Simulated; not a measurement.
# Te2Au under changes of volume

One of the cells (26.840 Å³/atom); the others are scaled copies at fixed shape and fractional positions:

```
Au Te
1.0
     3.59735   -2.20730    0.00000
     3.59735    2.20730    0.00000
    -0.00336    0.00000    5.07030
Au Te
1 2
Cartesian
  0.0000 0.0000 0.0000
  2.2326 0.0000 3.6084
  4.9587 0.0000 1.4619
```

* Program: an electronic-structure code
* Functional: PBE
* Potentials or basis: built-in PAW
* Cutoff: 420 eV (not typed: the program's choice for these potentials)
* k mesh: 7 × 7 × 5
* Occupations: fermi-dirac, width 0.05 eV
* Spin: no spin polarisation

| volume (Å³/atom) | energy over the lowest point (meV/atom) | pressure (GPa) | largest force (eV/Å) |
| --- | --- | --- | --- |
| 25.230 | 42.04 | 6.8 | 0.679 |
| 25.767 | ? | ? | ? |
| 26.303 | 9.57 | 3.0 | 0.391 |
| 26.840 | 2.26 | 1.4 | 0.267 |
| 27.377 | 0.00 | 0.0 | 0.156 |
| 27.914 | 2.24 | -1.3 | 0.071 |
| 28.451 | 8.45 | -2.4 | 0.083 |

Task: What does the run at 25.767 Å³/atom give?

Result: Energy over the lowest point 22.60 meV/atom; pressure 4.8 GPa; largest force 0.528 eV/Å.

Worked out: A Birch-Murnaghan fit of order 3 (a polynomial in V^(-2/3)) to the other rows has its minimum at 27.37 Å³/atom with B0 = V·E''(V) = 68 GPa and B' = 5.2 at fixed shape and positions, which overstates the stiffness. It gives 22.57 meV/atom at 25.767 Å³/atom, against the run's 22.60, and -dE/dV = 4.8 GPa, against 4.8.

Energies are extrapolated to zero smearing.

Cost: 7 timed runs behind this (PBE single point; inputs of 3 atoms) needed 14 to 17 s of wall time each (median 15 s), on one thread of Intel Xeon at 2.3 GHz. Launch command: `dft run input.yaml --threads 1 --pin off --max-ram 3584MiB --backend cpu --events-out ev --progress --plain --runs-dir out`. The hosts were shared, and the program was a development build.
